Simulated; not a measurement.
Cd2TeSe under changes of volume

One of the cells (32.025 Å³/atom); the others are scaled copies at fixed shape and fractional positions:

```
Te Cd Se
1.0
     4.49985    0.00000    0.00000
     0.00000    4.49985    0.00000
     0.00000    0.00000    6.32643
Te Cd Se
1 2 1
Direct
  0.00000 0.00000 0.50000
  0.00000 0.50000 0.23232
  0.50000 0.00000 0.76768
  0.50000 0.50000 0.00000
```

The cell comes from a database or a generator and needn't be the stable form of this composition.

| Property | Result |
| --- | --- |
| Program | unnamed code |
| Functional | PBEsol |
| Potentials or basis | built-in PAW |
| Cutoff | 420 eV (not typed: the program's choice for these potentials) |
| k mesh | 6 × 6 × 4 |
| Occupations | fermi-dirac, width 0.05 eV |
| Spin | no spin polarisation |

| volume (Å³/atom) | energy over the lowest point (meV/atom) | pressure (GPa) | gap on the mesh (eV) | largest force (eV/Å) |
| --- | --- | --- | --- | --- |
| 30.104 | ? | ? | ? | ? |
| 30.744 | 0.00 | 0.5 | 0.42 | 0.001 |
| 31.385 | 0.06 | -0.5 | 0.38 | 0.010 |
| 32.025 | 3.72 | -1.3 | 0.34 | 0.019 |
| 32.666 | 10.56 | -2.1 | 0.30 | 0.027 |
| 33.306 | 20.24 | -2.7 | 0.26 | 0.035 |
| 33.947 | 32.43 | -3.3 | 0.22 | 0.041 |

**Question.** What does the run at 30.104 Å³/atom give?

**Answer.** Energy over the lowest point 3.98 meV/atom; pressure 1.5 GPa; gap on the mesh 0.47 eV; largest force 0.013 eV/Å.

Worked out: A Birch-Murnaghan fit of order 3 (a polynomial in V^(-2/3)) to the other rows has its minimum at 31.05 Å³/atom with B0 = V·E''(V) = 46 GPa and B' = 4.8 at fixed shape and positions, which overstates the stiffness. It gives 3.99 meV/atom at 30.104 Å³/atom, against the run's 3.98, and -dE/dV = 1.5 GPa, against 1.5. A straight line through the other rows of the gap, of slope -2.02 eV per unit of ln V (its deformation potential), extrapolates to 0.46 eV, against the run's 0.47.

Energies are extrapolated to zero smearing.

Caveats: spin-orbit coupling is left out, which moves the levels of the heavy elements; the PAW data sets come from PBE, with cores solved anew for the run's functional, which leaves a small shift of forces and pressure.

Timing: 7 timed runs behind this (PBEsol single point; inputs of 4 atoms) took 7.4 to 11 s of wall time each (median 8.2 s), on one thread of Intel Xeon at 2.3 GHz. Launch command: `dft run input.yaml --threads 1 --pin off --max-ram 3584MiB --backend cpu --events-out ev --progress --plain --runs-dir out`. The hosts were shared with other jobs. The program was a development build.
